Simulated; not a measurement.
A (001) slab of Li3Pb (I4/mmm (No. 139)), 7 planes, outer planes LiPb (top) and LiPb (bottom), with 14 atoms (Li10Pb4) in a surface cell of A = 21.756 Å², as cut from the bulk:

```
CELL_PARAMETERS angstrom
4.66432 0.00000 0.00000
0.00000 4.66432 0.00000
0.00000 0.00000 24.99322
ATOMIC_POSITIONS crystal
Li 0.00000 0.00000 0.30008
Pb 0.50000 0.50000 0.30008
Li 0.00000 0.50000 0.36672
Li 0.50000 0.00000 0.36672
Li 0.50000 0.50000 0.43336
Pb 0.00000 0.00000 0.43336
Li 0.50000 0.00000 0.50000
Li 0.00000 0.50000 0.50000
Li 0.00000 0.00000 0.56664
Pb 0.50000 0.50000 0.56664
Li 0.00000 0.50000 0.63328
Li 0.50000 0.00000 0.63328
Li 0.50000 0.50000 0.69992
Pb 0.00000 0.00000 0.69992
```

Theory: DFT PBEsol, scalar-relativistic, plane waves, PAW. Plane waves to 420 eV, a k mesh through Γ of 8×8×1 on the computed 14-atom cell and Gaussian smearing (0.10 eV); no spin polarisation. The cell repeats along c with a dipole correction in the vacuum.

The relaxed slab holds 3.33 formula units of Li3Pb and 0.67 further Pb. Against those formula units in the bulk and the further Pb in its standard state it lies 2.192 eV higher. The formation energy of Li3Pb from the standard states is -1.383 eV a formula unit (uncorrected, no zero-point or thermal terms).

**Question.** Over what range can the chemical potential of Pb vary, and what is the surface energy at both ends?

**Answer.** In contact with the bulk, μ(Pb) + 3μ(Li) is fixed. With Δμ counted from the standard states, Δμ(Pb) ≤ 0 keeps elemental Pb from forming, and Δμ(Li) ≤ 0 requires Δμ(Pb) ≥ ΔH = -1.383 eV. Other compounds of Pb and Li can narrow this range. Then γ, the mean of both faces, = [2.192 eV − 0.67·Δμ(Pb)]/(2A). At the Pb-rich end (Δμ = 0): 2.192/(2 × 21.756) × 16.02 = 0.81 J/m². At the Pb-poor end: (2.192 + 0.922)/(2 × 21.756) × 16.02 = 1.15 J/m².

**Question.** How does its energy depend on growth conditions?

**Answer.** It carries an excess of Pb, so its energy falls by 0.25 J/m² for each eV that μ(Pb) rises: Pb-rich conditions lower it; whether it appears depends on the other terminations.

Run times: 6 of the runs behind this took 1.5 s to 4 min of wall time each (median 21 s), on 1 to 4 threads (processor not recorded). Of these: PBEsol single point (2 runs, 4 to 14 atoms), 10 to 38 s each on one thread; PBEsol cell relaxation (4 atoms), 31 s on one thread; PBEsol relaxation (14 atoms), 4 min on one thread. Launch command of the longest: `dft run input.yaml --threads 1 --pin off --max-ram 3072MiB --backend cpu --events-out ev --progress --plain --runs-dir out`. This isn't a like-for-like benchmark. The program was a development build.
